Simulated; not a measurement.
Runs of the program on SiC (Moissanite). The structure is hexagonal, space group P6_3mc (No. 186). Conventional cell: a = 3.076 Å, b = 3.076 Å, c = 5.048 Å, α = 90.00°, β = 90.00°, γ = 120.00°. Si (site symmetry 3m) is surrounded by 4 C at 1.87 to 1.94 Å. C (site symmetry 3m) has 4 Si at 1.87 to 1.94 Å as nearest neighbours.

```csv
level,potentials or basis,cutoff (eV),basis error allowed,gap on the mesh (eV),pressure (GPa),largest force (eV/Å)
PBE,"all-electron LAPW, scalar-relativistic",325,0.002 eV/atom,2.48,(c),0.75
LDA,"all-electron LAPW, scalar-relativistic",327,0.002 eV/atom,2.37,-4.0,0.73
PBEsol,"all-electron LAPW, scalar-relativistic",325,0.002 eV/atom,2.33,0.2,0.75
PBEsol,all-electron PAW datasets made for the crystal,340,-,2.33,0.2,0.75
r2SCAN,"all-electron LAPW, scalar-relativistic",325,0.002 eV/atom,2.86,0.2,(b)
PBEsol,"all-electron LAPW, non-relativistic",325,0.002 eV/atom,2.33,(a),0.75
```

Alike in all rows: task band structure; no spin polarisation; cell as given; k mesh 10 × 10 × 5; smearing fermi-dirac 0.05 eV.

Problem. Estimate the missing entries.

Solution. (a) 0.4; (b) 0.77; (c) 3.7.

Caveats: the mesh misses the band edges, which the band path finds closer together.

The runs don't all hold the same shells in valence.

Wall-clock times with 4 atoms in the input: PBE band structure, 14 s; LDA band structure, 14 s; r2SCAN band structure, 16 s; PBEsol band structure (3 runs), 14 to 21 s each. They ran on 2 threads of Arm Neoverse V1 or Intel Xeon Platinum 8375C (Ice Lake). Each time covers all that its run computed. The hosts were shared, and the program was a development build.
